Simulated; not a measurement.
# TiCo2: tests of the settings

The task here is to estimate one member of a computed series from the others.

Computed with an electronic-structure code (DFT PBE, scalar-relativistic, plane waves, PAW for the base; runs at other levels say so in their headings and inputs, unless a step's input says otherwise).

1 further run of the same task is left out (set aside as unsound or not needed).

## The system as given

The structure is cubic, space group Fd-3m (No. 227). Conventional cell: a = 6.704 Å, b = 6.704 Å, c = 6.704 Å, α = 90.00°, β = 90.00°, γ = 90.00°. Ti (site symmetry -43m) is surrounded by 12 Co at 2.78 Å and 4 Ti at 2.90 Å. Around Co (site symmetry -3m) lie 6 Co at 2.37 Å.

Coordinates:

```cif
data_structure
_symmetry_space_group_name_H-M 'P 1'
_symmetry_Int_Tables_number 1
_cell_length_a 4.7404
_cell_length_b 4.7404
_cell_length_c 4.7404
_cell_angle_alpha 60.000
_cell_angle_beta 60.000
_cell_angle_gamma 60.000
_cell_volume 75.33
loop_
_atom_site_label
_atom_site_type_symbol
_atom_site_fract_x
_atom_site_fract_y
_atom_site_fract_z
_atom_site_occupancy
Ti1 Ti 0.50000 0.50000 0.50000 1
Ti2 Ti 0.75000 0.75000 0.75000 1
Co1 Co 0.12500 0.12500 0.12500 1
Co2 Co 0.62500 0.12500 0.12500 1
Co3 Co 0.12500 0.12500 0.62500 1
Co4 Co 0.12500 0.62500 0.12500 1
```

The structure comes from the Crystallography Open Database; it is used as listed.

## The base input

The input, input.yaml:

```yaml
crystal:
  lattice:
    - [0.0, 3.352, 3.352]
    - [3.352, 0.0, 3.352]
    - [3.352, 3.352, 0.0]
  atoms:
    - { symbol: Ti, position: [0.5, 0.5, 0.5], spin: -0.36 }
    - { symbol: Ti, position: [0.75, 0.75, 0.75], spin: -0.36 }
    - { symbol: Co, position: [0.125, 0.125, 0.125], spin: 0.9 }
    - { symbol: Co, position: [0.625, 0.125, 0.125], spin: 0.9 }
    - { symbol: Co, position: [0.125, 0.125, 0.625], spin: 0.9 }
    - { symbol: Co, position: [0.125, 0.625, 0.125], spin: 0.9 }
basis:
  ecutwfc: 420
kpoints:
  mp_grid: { grid: [10, 10, 10] }
hamiltonian:
  xc: pbe
scf:
  occupations: { method: gaussian, width: 0.1 }
output:
  forces: true
  stress: true
  eigenvalues: true
  populations: true
magnetization:
  spin_polarized: true
```

It was run beforehand and gave: -4250.9640 eV/atom at zero smearing, pressure -3.54 GPa, largest force 0.000 eV/Å, no gap on the mesh, site moments Ti -0.32 (×2), Co +0.80 (×4) μB, in 14 SCF cycles and 1.7 min.

The first run:

The input, input.yaml:

```yaml
crystal:
  lattice:
    - [0.0, 3.352, 3.352]
    - [3.352, 0.0, 3.352]
    - [3.352, 3.352, 0.0]
  atoms:
    - { symbol: Ti, position: [0.5, 0.5, 0.5], spin: -0.35 }
    - { symbol: Ti, position: [0.75, 0.75, 0.75], spin: -0.35 }
    - { symbol: Co, position: [0.125, 0.125, 0.125], spin: 0.88 }
    - { symbol: Co, position: [0.625, 0.125, 0.125], spin: 0.88 }
    - { symbol: Co, position: [0.125, 0.125, 0.625], spin: 0.88 }
    - { symbol: Co, position: [0.125, 0.625, 0.125], spin: 0.88 }
basis:
  ecutwfc: 420
kpoints:
  mp_grid: { grid: [10, 10, 10] }
hamiltonian:
  xc: lda
scf:
  occupations: { method: gaussian, width: 0.1 }
output:
  forces: true
  stress: true
  eigenvalues: true
  populations: true
  write_density: true
  write_potential: true
  elf: true
  volumetric_format: npy
magnetization:
  spin_polarized: true
```

Launch:

```console
> dft run input.yaml --threads 1 --pin off --max-ram 2560MiB --backend cpu --events-out ev --progress --plain --runs-dir out
```

Steps of the session up to this table: Functional: LDA; Functional set to PBEsol; Functional set to r2SCAN.

One of the session's tables, all rows but one given; the rest of the session is left out.

It belongs to the step «What the functional changes». 

| functional | pressure (GPa) |
| --- | --- |
| PBE | -3.5 |
| LDA | ? |
| PBEsol | -11.7 |
| r2SCAN | -1.3 |

Q: Estimate the row for LDA from the others.

As computed: pressure (GPa): -19.8. In the column «pressure (GPa)» it is the lowest.

To keep in mind: Other magnetic orders or occupations could lie lower; they were not searched in full. Warnings in the runs' records: seeded moment not kept, stability check not made.

Wall time of the runs with 6 atoms in the input, where recorded: PBEsol single point, 1.7 min; r2SCAN single point, 4.9 min; PBE single point (3 runs), 40 s to 6.2 min each; LDA single point, 7.3 min. They ran on one thread of AMD EPYC 7571 or Arm Neoverse V2. This isn't a like-for-like benchmark. The hosts were shared, and the program was a development build.
